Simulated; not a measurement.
The system is MnSe.

```xyz
2
Lattice="0.0000 2.7343 2.7343 2.7343 0.0000 2.7343 2.7343 2.7343 0.0000" Properties=species:S:1:pos:R:3 pbc="T T T"
Se    2.7343    2.7343    2.7343
Mn    0.0000    0.0000    0.0000
```

The cell is a database's computed one.

Base run:

- Program: an electronic-structure code
- Functional: PBEsol
- Potentials or basis: all-electron LAPW, scalar-relativistic
- Cutoff: 232 eV (chosen from the basis error)
- Basis error allowed: 0.001 eV/atom
- k mesh: 8 × 8 × 8
- Occupations: fermi-dirac, width 0.05 eV
- Spin: collinear spin, ferromagnetic start
- Starting moments: [0.0, 4.0] μB
- Hubbard terms: Mn d U = 4 eV

Its results: band gap on the k mesh 0.12 eV, indirect (least direct gap 1.91 eV); pressure 0.3 GPa; net moment 5.00 μB per cell; site moments Se +0.09; Mn +4.71 μB.

Question: After a change of settings the same cell gave: band gap on the k mesh 0.23 eV, indirect (least direct gap 1.87 eV); pressure 3.3 GPa; net moment 5.00 μB per cell; site moments Se +0.02; Mn +4.81 μB. Which change was it?
A. hubbard terms from Mn d U = 4 eV to none
B. hubbard terms from Mn d U = 4 eV to Mn d U = 8 eV
C. hubbard terms from Mn d U = 4 eV to Mn d U = 2 eV

Answer: B.

Caveats: the magnetic state may not be the lowest; U is the effective U less J, on atomic orbitals that reach past the spheres; a cell with one magnetic atom can't hold antiferromagnetic order, which such compounds often take.

Run times: 5 timed runs behind this (inputs of 2 atoms) took 8.5 to 12 s of wall time each (median 10 s), on 2 threads of Arm Neoverse V2. Launch command: `dft run input.yaml --threads 2 --pin off --max-ram 6144MiB --backend cpu --events-out ev --progress --plain --runs-dir out`. The hosts were shared, so the times are rough. The program was a development build.
